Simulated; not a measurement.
# TiAu (Pmma): notebook

The runs below take TiAu through relaxation of cell and atoms, with PBEsol.

All numbers are computed with an electronic-structure code; they aren't measurements. Logs are shortened: lines on timing, memory, paths and dates and some standing lists are left out, and cuts for length are marked.

## 1. Starting point

The structure is orthorhombic, space group Pmma (No. 51). Conventional cell: a = 4.615 Å, b = 2.955 Å, c = 4.948 Å, α = 90.00°, β = 90.00°, γ = 90.00°. Au (site symmetry mm2) is surrounded by 8 Ti at 2.83 to 2.90 Å and 4 Au at 2.89 to 2.96 Å. Ti (site symmetry mm2) has 8 Au at 2.83 to 2.90 Å and 4 Ti at 2.91 to 2.96 Å as nearest neighbours.

The cell is a database's computed one.

## 2. Relaxation of cell and atoms, PBEsol

The input, input.yaml:

```yaml
crystal:
  lattice:
    - [4.61507137, 0.0, 0.0]
    - [0.0, 2.9551944, 0.0]
    - [0.0, 0.0, 4.947513]
  atoms:
    - { symbol: Au, position: [0.75, 0.5, 0.67588952] }
    - { symbol: Au, position: [0.25, 0.5, 0.32411048] }
    - { symbol: Ti, position: [0.75, 0.0, 0.17980949] }
    - { symbol: Ti, position: [0.25, 0.0, 0.82019051] }
hamiltonian:
  xc: pbesol
  pseudopotentials: { kind: paw }
kpoints:
  mp_grid: { grid: [6, 9, 6] }
scf:
  occupations: { method: fermi_dirac, width: 0.05 }
output:
  forces: true
  stress: true
  eigenvalues: true
relax:
  f_tol: 0.01
  max_steps: 40
  cell: { stress_tol: 0.05 }
```

Potentials or basis: built-in PAW.

Run with:

```sh
$ dft run input.yaml --threads 2 --pin off --max-ram 5632MiB --backend cpu --events-out ev --progress --plain --runs-dir out
```

The log of the run:

```text
Warning: RAYON_NUM_THREADS=2 ignored (pool sized by the plan → 2); use --threads N
Engine: dft, x86_64-unknown-linux-gnu
Pseudopotentials: kind: paw
Pseudopotential: Au, paw, valence charge 19, recommended cutoff 420 eV (normal), Au.paw
Pseudopotential: Ti, paw, valence charge 12, recommended cutoff 420 eV (normal), Ti.paw
Functional definition: PBEsol
  exchange = pbesol_x
  correlation = pbesol_c
Crystal: 4 atoms, lattice volume = 67.476 Å³
Basis set: ecut = 420 eV, 1311 PW (Γ), exchange–correlation on 64×40×72 points (8 copies of the dense FFT grid, shifted against one another)
Bands: 38, of which v1, the nominal top of the filled ones, is band 31 counted from 1 (30 counted from 0)
Symmetry: 8 space group operations
Space group: Pmma (ITA 51), of the structure as read, at distance tolerance 4.1e-5 Å
k-points: 80 of 324
Non-local potential: Au, projectors of the file, l = 0: 3, l = 1: 2, l = 2: 2, l = 3: 1
Non-local potential: Ti, projectors of the file, l = 0: 3, l = 1: 2, l = 2: 3, l = 3: 1
PAW form: soft (Blöchl's): semilocal exchange-correlation on the pseudo side does not see the compensation charge
PAW frozen core: Au, regenerated for the run's functional, and the local potential with it (the file was generated under x = pbe(κ = 0.804, μ = 0.2195149727645171), c = pbe(β = 0.06672455060314922))
PAW frozen core: Ti, regenerated for the run's functional, and the local potential with it (the file was generated under x = pbe(κ = 0.804, μ = 0.2195149727645171), c = pbe(β = 0.06672455060314922))
PAW one-centre angular grid: Au, 590 points (default); XC on 64 Gauss nodes
PAW one-centre angular grid: Ti, 590 points (default); XC on 64 Gauss nodes
Initial density: superposition of atomic densities (neutral atoms: chi_scale 0, normalization atom), corrected by the library's trained network
Initial wavefunctions: pseudopotential atomic-orbital guess
Functional: x = pbesol(κ = 0.804, μ = 0.12345679012345678), c = pbesol(β = 0.046)
SCF iter   1: F=—  HF=-30963.661071 eV  |F-HF|=—  |Δ(HF+E_count)|=         —  Δρ=8.80e-3  dr2=4.44e-2  ethr=1.77e-3  ⟨swp⟩=3.7  Hψ=9234  notcnv=0
preconditioner: auto → Kerker (q_TF=auto, 2.690 Å⁻¹)  [metal: Δε(μ)=0.002 eV  Ē_g=5.621 eV  σ=0.050 eV  W_gap=0.01  n_scr=20 (ndim 8)  ℏωp=24.8 eV  f_vac=0.000  D(μ)=6.50/eV (n_scr^D=74)]
SCF iter   2: F=—  HF=-30963.652336 eV  |F-HF|=—  |Δ(HF+E_count)|=   8.74e-3  Δρ=4.01e-3  dr2=1.01e-2  ethr=7.16e-5  ⟨swp⟩=3.0  Hψ=5662  notcnv=0  defer=13
SCF iter   3: F=—  HF=-30963.649903 eV  |F-HF|=—  |Δ(HF+E_count)|=   2.43e-3  Δρ=9.40e-4  dr2=9.97e-4  ethr=1.63e-5  ⟨swp⟩=2.0  Hψ=4615  notcnv=0  defer=13
SCF iter   4: F=—  HF=-30963.649702 eV  |F-HF|=—  |Δ(HF+E_count)|=   2.01e-4  Δρ=2.20e-4  dr2=6.66e-5  ethr=1.61e-6  ⟨swp⟩=2.0  Hψ=4248  notcnv=0  defer=13
SCF iter   5: F=—  HF=-30963.649672 eV  |F-HF|=—  |Δ(HF+E_count)|=   2.98e-5  Δρ=7.20e-5  dr2=3.06e-6  ethr=1.07e-7  ⟨swp⟩=2.0  Hψ=4162  notcnv=0  defer=13
SCF iter   6: F=—  HF=-30963.649672 eV  |F-HF|=—  |Δ(HF+E_count)|=   5.86e-7  Δρ=2.18e-5  dr2=2.68e-7  ethr=4.94e-9  ⟨swp⟩=2.1  Hψ=4301  notcnv=0  defer=13
SCF iter   7: F=-30963.649672 eV  HF=-30963.649672 eV  |F-HF|=8.87e-9  |Δ(HF+E_count)|=   4.25e-8  Δρ=5.27e-6  dr2=1.90e-8  ethr=1.61e-10  ⟨swp⟩=4.7  Hψ=9866  notcnv=0
SCF 1 converged in 7 iterations: F = -30963.649672 eV  dr2 = 1.90e-8
relax step   1: F+E_penalty+E_count = -30963.64967158 eV  Δ(F+E_penalty+E_count) = +0.000e0 eV  max|allowed force component| = 3.295e-1 eV/Å  Δτ_max = 0.0000 Å  P = -5.912 GPa  Ω = 67.476 Å³  (7 SCF iters, dr2 threshold 1.00e-7 eV, accepted)
Crystal: 4 atoms, lattice volume = 61.434 Å³
Basis set: ecut = 420 eV, 1187 PW (Γ), exchange–correlation on 64×40×72 points (8 copies of the dense FFT grid, shifted against one another)
Initial density: handed on by an earlier stage of this run
Initial wavefunctions: those handed on with the density
iter 1 solved again at ethr=2.10e-3 eV; its pass at ethr=3.10e-3 eV (dr2=1.30e0 eV) is discarded
SCF iter   1: F=—  HF=-30963.845661 eV  |F-HF|=—  |Δ(HF+E_count)|=         —  Δρ=3.43e-2  dr2=1.30e0  ethr=2.10e-3  ⟨swp⟩=1.0  Hψ=13199  notcnv=0
preconditioner: auto → Kerker (q_TF=auto, 2.732 Å⁻¹)  [metal: Δε(μ)=0.007 eV  Ē_g=5.803 eV  σ=0.050 eV  W_gap=0.04  n_scr=20 (ndim 8)  ℏωp=25.9 eV  f_vac=0.000  D(μ)=5.47/eV (n_scr^D=68)]
SCF iter   2: F=—  HF=-30963.674487 eV  |F-HF|=—  |Δ(HF+E_count)|=   1.71e-1  Δρ=1.77e-2  dr2=3.71e-1  ethr=2.10e-3  ⟨swp⟩=2.0  Hψ=3506  notcnv=0
SCF iter   3: F=—  HF=-30963.599711 eV  |F-HF|=—  |Δ(HF+E_count)|=   7.48e-2  Δρ=3.19e-3  dr2=1.21e-2  ethr=5.98e-4  ⟨swp⟩=2.1  Hψ=4325  notcnv=0  defer=16
SCF iter   4: F=—  HF=-30963.598026 eV  |F-HF|=—  |Δ(HF+E_count)|=   1.68e-3  Δρ=8.32e-4  dr2=2.91e-4  ethr=1.95e-5  ⟨swp⟩=2.0  Hψ=4222  notcnv=0  defer=16
[... 47 lines left out ...]
Initial wavefunctions: pseudopotential atomic-orbital guess (no wavefunctions were taken with the density)
iter 1 solved again at ethr=7.15e-9 eV; its pass at ethr=3.10e-3 eV (dr2=4.44e-6 eV) is discarded
SCF iter   1: F=—  HF=-30963.726902 eV  |F-HF|=—  |Δ(HF+E_count)|=         —  Δρ=7.64e-5  dr2=5.99e-7  ethr=7.15e-9  ⟨swp⟩=4.1  Hψ=18395  notcnv=0
preconditioner: auto → Kerker (q_TF=auto, 2.707 Å⁻¹)  [metal: Δε(μ)=0.012 eV  Ē_g=5.845 eV  σ=0.050 eV  W_gap=0.06  n_scr=20 (ndim 8)  ℏωp=25.2 eV  f_vac=0.000  D(μ)=5.56/eV (n_scr^D=68)]
SCF iter   2: F=—  HF=-30963.726842 eV  |F-HF|=—  |Δ(HF+E_count)|=   6.01e-5  Δρ=3.95e-5  dr2=1.51e-7  ethr=9.66e-10  ⟨swp⟩=2.6  Hψ=5497  notcnv=0
SCF iter   3: F=—  HF=-30963.726842 eV  |F-HF|=—  |Δ(HF+E_count)|=   9.04e-8  Δρ=4.30e-6  dr2=2.62e-9  ethr=2.43e-10  ⟨swp⟩=2.0  Hψ=4928  notcnv=0
SCF iter   4: F=—  HF=-30963.726842 eV  |F-HF|=—  |Δ(HF+E_count)|=   1.82e-9  Δρ=4.41e-7  dr2=8.60e-11  ethr=4.22e-12  ⟨swp⟩=2.1  Hψ=5218  notcnv=0
iter 5 did not close the SCF: its close was put off for the readings that it lacked (scf_convergence_deferred on its scf_iter line)
SCF iter   5: F=-30963.726842 eV  HF=-30963.726842 eV  |F-HF|=7.28e-12  |Δ(HF+E_count)|=  3.64e-12  Δρ=9.26e-8  dr2=6.63e-12  ethr=1.00e-12  ⟨swp⟩=1.0  Hψ=3040  notcnv=0
SCF iter   6: F=-30963.726842 eV  HF=-30963.726842 eV  |F-HF|=1.46e-11  |Δ(HF+E_count)|=  7.28e-12  Δρ=2.94e-8  dr2=8.02e-13  ethr=1.00e-12  ⟨swp⟩=2.3  Hψ=8970  notcnv=0
SCF 6 converged in 6 iterations: F = -30963.726842 eV  dr2 = 8.02e-13
relax step   6: F+E_penalty+E_count = -30963.72684163 eV  Δ(F+E_penalty+E_count) = +5.336e-4 eV  max|allowed force component| = 6.023e-3 eV/Å  Δτ_max = 0.0000 Å  P = -0.010 GPa  Ω = 64.922 Å³  stress off target by 3.15e-2 GPa  SCF on the basis re-selected at this cell (its energy is not comparable with the rows above)  (6 SCF iters)
basis re-selected at this cell: Δ(F+E_penalty+E_count) = +5.336e-4 eV, ΔP = +0.004 GPa vs the last step (what re-selecting the basis moved, of the pressure what is left beyond the Pulay correction that the steps carried, after the strain that the cell walked since its last selection, with what the two solves' SCF thresholds leave and, on support functions, any second-order correction that the steps lacked; it is no measure of the basis error at this ecutwfc). This SCF's stress stands 3.15e-2 GPa from its target on what of the cell is left free (relax.cell.stress_tol is 5.00e-2 GPa) and its largest allowed force component is 6.02e-3 eV/Å (relax.f_tol is 1.00e-2 eV/Å): within both
SCF converged after 6 iterations
Free energy (F): -30963.726842 eV
Harris-Foulkes:  -30963.726842 eV  (|F-HF|=1.46e-11)
Internal energy: -30963.683170 eV  (E = F + TS)
E sigma→0 (E₀):  -30963.705006 eV
Entropy (-TS):   -0.043671 eV (-10.918 meV/atom)
Fermi energy:    18.417439 eV
--- Per-component energies (eV) ---
  E_band       = -734.367389
  E_kinetic    = 1754.199699
  E_local      = -5156.501262  (includes V_loc(G=0)·N_el)
  E_nonlocal   = 166.541022
  E_hartree    = 2180.561139
  E_xc         = -650.415450
  E_vxc        = -797.388020  (∫ρ·V_xc dr)
  E_paw        = -21172.179280  (= ΣΔE_a)
  E_vpaw       = -1062.344189  (= ΣTr[D̂ρ^β])
  E_aug_tail   = 0.003043  (compensation charges beyond the density's cutoff)
  E_ewald      = -8086.789807
  E_core_change = 0.897727  (= ΣΔE_core)
  E_smearing   = -0.043671  (= −TS)
  E_closure    = -0.000000  (closes the sum)
  Σ components = -30963.726842   (vs F -30963.726842, Δ=0.00e0)
--- Forces (eV/Å), atoms counted from 1 ---
  atom   1  Au     0.00000000     0.00000000     0.00270386
  atom   2  Au    -0.00000000     0.00000000    -0.00270386
  atom   3  Ti    -0.00000000     0.00000000    -0.00602293
  atom   4  Ti     0.00000000     0.00000000     0.00602293
  max |Σ_I F_I| component: 8.67e-19 eV/Å
--- Stress (GPa, compression-positive) ---
       -0.002103      -0.000000       0.000000
       -0.000000       0.002714      -0.000000
        0.000000      -0.000000      -0.031547
  P = ⅓ Tr σ = -0.0103 GPa (-0.103 kbar)
--- Band table (eV; the first three rows and the last of 80) ---
  k-point 0: bands = ["-88.0810", "-88.0775", "-39.4890", "-39.4612", "-39.4278", "-39.4262", "-39.3477", "-39.3395", "-38.4699", "-38.4321", "-14.9459", "-14.9439", "-14.8311", "-14.7557", "-14.5232", "-14.4957", "9.2907", "11.4126", "11.6352", "11.8771", "11.9653", "13.6745", "13.7890", "13.9556", "14.3841", "14.3882", "14.5357", "15.3003", "16.9688", "17.8100", "18.0614", "18.2738", "18.5011", "20.1018", "20.5975", "20.6303", "20.8757", "20.9987"]
  k-point 1: bands = ["-88.0810", "-88.0775", "-39.4889", "-39.4614", "-39.4301", "-39.4264", "-39.3477", "-39.3395", "-38.4672", "-38.4319", "-14.9448", "-14.9427", "-14.8363", "-14.7571", "-14.5234", "-14.4960", "9.4800", "11.4221", "11.6971", "11.9460", "12.0573", "13.6119", "13.8108", "14.0149", "14.2074", "14.4142", "14.5115", "14.8833", "16.9659", "17.7544", "17.9972", "18.2126", "18.4377", "20.4343", "20.5009", "20.5431", "20.5728", "20.7106"]
  k-point 2: bands = ["-88.0810", "-88.0775", "-39.4885", "-39.4617", "-39.4348", "-39.4268", "-39.3476", "-39.3396", "-38.4616", "-38.4317", "-14.9420", "-14.9401", "-14.8473", "-14.7600", "-14.5236", "-14.4964", "9.9684", "11.3639", "11.8391", "12.1381", "12.2925", "13.3141", "13.8118", "13.8598", "14.1475", "14.2160", "14.4579", "14.4588", "16.9545", "17.7058", "17.8854", "18.0803", "18.3211", "19.5081", "20.2348", "20.4090", "20.5300", "21.0599"]
  k-point 79: bands = ["-88.0749", "-88.0749", "-39.4685", "-39.4685", "-39.4671", "-39.4671", "-39.4113", "-39.4113", "-38.4028", "-38.4028", "-14.9135", "-14.9135", "-14.9111", "-14.9111", "-14.7357", "-14.7357", "11.5778", "11.5778", "12.0497", "12.0497", "12.8358", "12.8358", "13.0652", "13.0652", "14.8639", "14.8639", "16.7641", "16.7641", "18.1366", "18.1366", "18.8987", "18.8987", "19.2799", "19.2799", "20.4877", "20.4877", "20.5929", "20.5929"]
--- Relaxed structure (5 steps of the walk, 4 accepted, 1 SCFs on fresh bases) ---
  F+E_penalty+E_count = -30963.72684163 eV   max|allowed force component| = 6.023e-3 eV/Å   (the final SCF, on the basis selected at the relaxed cell)
  cell:  # Å, volume = 64.9222 Å³
    - [4.617040533445366, 0.0, 0.0]
    - [0.0, 2.8597245107633573, 0.0]
    - [0.0, 0.0, 4.917054700372401]
  atoms:
    - { symbol: Au, position: [0.75, 0.49999999999999994, 0.6803915881510242] }
    - { symbol: Au, position: [0.24999999999999997, 0.49999999999999994, 0.31960841184897565] }
    - { symbol: Ti, position: [0.75, 0.0, 0.18701057490174566] }
    - { symbol: Ti, position: [0.24999999999999997, 0.0, 0.8129894250982542] }
```

It took 11 s on 2 threads of AMD EPYC 9R45 (Zen 5), shared host; peak memory 0.55 GiB.

What came out:

| Quantity | Value |
| --- | --- |
| Free energy | -30963.7268 eV |
| Relaxed volume | 16.23 Å³/atom |
| Relaxed cell | a = 4.617 Å, b = 2.860 Å, c = 4.917 Å, α = 90.00°, β = 90.00°, γ = 90.00° |
| Space group after relaxing (to 0.05 Å) | Pmma (No. 51) |
| Energy gained by relaxing | 19.3 meV/atom |
| Ionic steps | 5 |
| Pressure after relaxing | 0.0 GPa |
| Largest force after relaxing | 0.006 eV/Å |
| Band gap on the k mesh | none (metal or under the smearing width) |

Forces on the atoms (eV/Å):
```
Au   0.000  0.000  0.003
Au   0.000  0.000 -0.003
Ti   0.000  0.000 -0.006
Ti   0.000  0.000  0.006
```

Step by step:
```
step  energy change (eV)  largest force (eV/Å)  volume (Å³)
   1              0.0000                0.3295        67.48
   2             -0.0753                0.0325        65.29
   3             -0.0775                0.0068        64.81
   4             -0.0777                0.0059        64.92
   5             -0.0772                0.0060        64.92
```

Final structure:
```
CELL_PARAMETERS angstrom
4.61704 0.00000 0.00000
0.00000 2.85972 0.00000
0.00000 0.00000 4.91705
ATOMIC_POSITIONS crystal
Au 0.75000 0.50000 0.68039
Au 0.25000 0.50000 0.31961
Ti 0.75000 0.00000 0.18701
Ti 0.25000 0.00000 0.81299
```

Levels at points of the mesh, in eV from the Fermi level:
```tsv
k point	band 27	band 28	band 29	band 30	band 31	band 32	band 33	band 34	band 35	band 36
(0.00, 0.00, 0.00)	-3.88	-3.12	-1.45	-0.61	-0.36	-0.14	0.08	1.68	2.18	2.21
(0.00, 0.00, -0.50)	-3.99	-3.94	-1.46	-0.71	-0.58	-0.41	-0.16	0.70	1.68	1.85
(-0.50, 0.00, 0.00)	-3.86	-3.86	-0.77	-0.77	0.04	0.04	0.37	0.37	1.83	1.83
(-0.50, 0.00, -0.50)	-3.77	-3.77	-2.93	-2.93	-0.73	-0.73	0.54	0.54	1.44	1.44
```

Caveat: the plane-wave basis is chosen anew once the cell has moved, so the energies of steps on either side of that aren't comparable; the PAW data sets come from PBE, with cores solved anew for the run's functional, which leaves a small shift of forces and pressure.

## 3. Relaxation of cell and atoms, PBEsol, target pressure 2 GPa, at which the enthalpy is minimised

Edit input.yaml of step 2 so:

```diff
@@ -24,2 +24,2 @@
   max_steps: 40
-  cell: { stress_tol: 0.05 }
+  cell: { stress_tol: 0.05, p_target: 2.0 }
```

Potentials or basis: built-in PAW.

Run with:

```sh
$ dft run input.yaml --threads 2 --pin off --max-ram 5632MiB --backend cpu --events-out ev --progress --plain --runs-dir out
```

Wall time 11 s (2 threads of AMD EPYC 9R45 (Zen 5), shared host); peak memory 0.55 GiB.

Results (log left out):

```yaml
Free_energy: -30963.7220 eV
Relaxed_volume: 16.03 Å³/atom
Relaxed_cell: a = 4.599 Å, b = 2.845 Å, c = 4.901 Å, α = 90.00°, β = 90.00°, γ = 90.00°
Space_group_after_relaxing_to_0.05_Å: Pmma (No. 51)
Energy_change_on_relaxing_the_enthalpy_is_what_falls: -18.1 meV/atom
Ionic_steps: 5
Pressure_after_relaxing: 2.0 GPa
Largest_force_after_relaxing: 0.004 eV/Å
Band_gap_on_the_k_mesh: none (metal or under the smearing width)
```

Forces on the atoms (eV/Å):
```
Au   0.000  0.000  0.003
Au   0.000  0.000 -0.003
Ti   0.000  0.000 -0.004
Ti   0.000  0.000  0.004
```

Step by step:
| step | energy change (eV) | largest force (eV/Å) | volume (Å³) |
| --- | --- | --- | --- |
| 1 | 0.0000 | 0.3295 | 67.48 |
| 2 | -0.0745 | 0.0659 | 64.79 |
| 3 | -0.0713 | 0.0195 | 64.01 |
| 4 | -0.0730 | 0.0039 | 64.13 |
| 5 | -0.0723 | 0.0039 | 64.13 |

Final structure:
```xyz
4
Lattice="4.5990 0.0000 0.0000 0.0000 2.8450 0.0000 0.0000 0.0000 4.9013" Properties=species:S:1:pos:R:3 pbc="T T T"
Au    3.4492    1.4225    3.3326
Au    1.1497    1.4225    1.5688
Ti    3.4492    0.0000    0.9113
Ti    1.1497    0.0000    3.9900
```

Levels at points of the mesh, in eV from the Fermi level:
```
             k point  band 29  band 30  band 31  band 32  band 33  band 34
  (0.00, 0.00, 0.00)    -1.47    -0.62    -0.37    -0.15     0.08     1.71
 (0.00, 0.00, -0.50)    -1.50    -0.74    -0.59    -0.42    -0.17     0.72
 (-0.50, 0.00, 0.00)    -0.77    -0.77     0.03     0.03     0.38     0.38
(-0.50, 0.00, -0.50)    -2.95    -2.95    -0.75    -0.75     0.56     0.56
```

Caveat: the plane-wave basis is chosen anew once the cell has moved, so the energies of steps on either side of that aren't comparable; the PAW data sets come from PBE, with cores solved anew for the run's functional, which leaves a small shift of forces and pressure. Spin-orbit coupling is left out, which matters for the levels of Au.

## 4. Relaxation of cell and atoms, PBEsol, target pressure 5 GPa, at which the enthalpy is minimised

Edit input.yaml of step 3 so:

```diff
@@ -21,2 +21,6 @@
   eigenvalues: true
+  write_density: true
+  write_potential: true
+  elf: true
+  volumetric_format: npy
 relax:
@@ -24,2 +28,2 @@
   max_steps: 40
-  cell: { stress_tol: 0.05, p_target: 2.0 }
+  cell: { stress_tol: 0.05, p_target: 5.0 }
```

Run with:

```sh
$ dft run input.yaml --threads 2 --pin off --max-ram 5632MiB --backend cpu --events-out ev --progress --plain --runs-dir out
```

It took 14 s on 2 threads of AMD EPYC 9R45 (Zen 5), shared host; peak memory 0.54 GiB.

It converged, with:

```
Free energy                                            : -30963.6984 eV
Relaxed volume                                         : 15.76 Å³/atom
Relaxed cell                                           : a = 4.576 Å, b = 2.822 Å, c = 4.882 Å, α = 90.00°, β = 90.00°, γ = 90.00°
Space group after relaxing (to 0.05 Å)                 : Pmma (No. 51)
Energy change on relaxing (the enthalpy is what falls) : -12.2 meV/atom
Ionic steps                                            : 7
Pressure after relaxing                                : 5.0 GPa
Band gap on the k mesh                                 : none (metal or under the smearing width)
```

Forces on the atoms (eV/Å):
```
Au   0.000  0.000  0.003
Au   0.000  0.000 -0.003
Ti   0.000  0.000 -0.003
Ti   0.000  0.000  0.003
```

The path:
```csv
step,energy change (eV),largest force (eV/Å),volume (Å³)
1,0.0000,0.3295,67.48
2,0.1561,0.2625,59.97
3,-0.0606,0.0313,63.52
4,-0.0514,0.0113,63.12
5,-0.0497,0.0123,63.04
6,-0.0498,0.0029,63.04
7,-0.0488,0.0029,63.04
```

Final structure:
```xyz
4
Lattice="4.5757 0.0000 0.0000 0.0000 2.8222 0.0000 0.0000 0.0000 4.8821" Properties=species:S:1:pos:R:3 pbc="T T T"
Au    3.4317    1.4111    3.3160
Au    1.1439    1.4111    1.5661
Ti    3.4317    0.0000    0.9002
Ti    1.1439    0.0000    3.9819
```

Levels at points of the mesh, in eV from the Fermi level:
| k point | band 29 | band 30 | band 31 | band 32 | band 33 | band 34 |
| --- | --- | --- | --- | --- | --- | --- |
| (0.00, 0.00, 0.00) | -1.51 | -0.63 | -0.39 | -0.16 | 0.07 | 1.73 |
| (0.00, 0.00, -0.50) | -1.55 | -0.78 | -0.62 | -0.44 | -0.19 | 0.75 |
| (-0.50, 0.00, 0.00) | -0.78 | -0.78 | 0.02 | 0.02 | 0.40 | 0.40 |
| (-0.50, 0.00, -0.50) | -2.97 | -2.97 | -0.77 | -0.77 | 0.57 | 0.57 |

Caveat: the plane-wave basis is chosen anew once the cell has moved, so the energies of steps on either side of that aren't comparable; the PAW data sets come from PBE, with cores solved anew for the run's functional, which leaves a small shift of forces and pressure. The run has no spin-orbit coupling, so splittings on Au are missing.

## 5. Overview

```csv
cell,target pressure (GPa),gap on the mesh (eV),pressure (GPa)
relaxed,0,none,0.0
relaxed to 2 GPa,2,none,2.0
relaxed to 5 GPa,5,none,5.0
```

Alike in all rows: task relaxation of cell and atoms; level PBEsol; potentials or basis built-in PAW; no spin polarisation; k mesh 6 × 9 × 6; cutoff (eV) 420; smearing fermi-dirac 0.05 eV.

Caveats: the plane-wave basis is chosen anew once the cell has moved, so the energies of steps on either side of that aren't comparable; the PAW data sets come from PBE, with cores solved anew for the run's functional, which leaves a small shift of forces and pressure.

Total energies depend on the potentials used, so only differences within one code and one set of settings carry meaning.
